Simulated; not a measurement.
## Straining SrTl

Computed with an electronic-structure code, DFT PBEsol, scalar-relativistic, plane waves, PAW. (420 eV cutoff, 14×14×14 k-mesh, Gaussian smearing of 0.10 eV, no spin polarisation)

Reference structure (relaxed):

```
Sr Tl
1.0
     4.02143    0.00000    0.00000
     0.00000    4.02143    0.00000
     0.00000    0.00000    4.02143
Sr Tl
1 1
Direct
  0.00000 0.00000 0.00000
  0.50000 0.50000 0.50000
```

Deformation: biaxial strain in the a-b plane, with the length and tilt of c and the atoms relaxed, all within the symmetry that the strain leaves. Energies are extrapolated to zero smearing.

Spin–orbit coupling is left out, which can shift energies with elements as heavy as these.

```
strain (%)  ΔE (meV/atom) a (Å) b (Å) c (Å)
      -3.0            9.9  3.901  3.901  4.131
      -2.0            4.4  3.941  3.941  4.090
      -1.0            1.1  3.981  3.981  4.052
      +0.0            0.0  4.021  4.021  4.021
      +1.0            1.3  4.062  4.062  3.990
      +2.0            4.8  4.102  4.102  3.963
      +3.0           10.6  4.142  4.142  3.936
```

Q: What stiffness (1/V) d²E/dε² at zero strain does a cubic fit over all points give?

A: A cubic fit gives (1/V) d²E/dε² = 112 GPa at zero strain (twice the biaxial modulus).

Q: How does the free axis c answer a small strain?

A: Between the innermost points its strain is -0.77 times the applied one.

Wall-clock times with 2 atoms in the input, where recorded: PBEsol single point, 6.7 s on one thread of Arm Neoverse V1; PBEsol cell relaxation (6 runs), 29 to 33 s each on one thread of Intel Xeon 6975P-C (Granite Rapids). The times give a sense of scale, and aren't a controlled comparison. The hosts were shared, and the program was a development build.
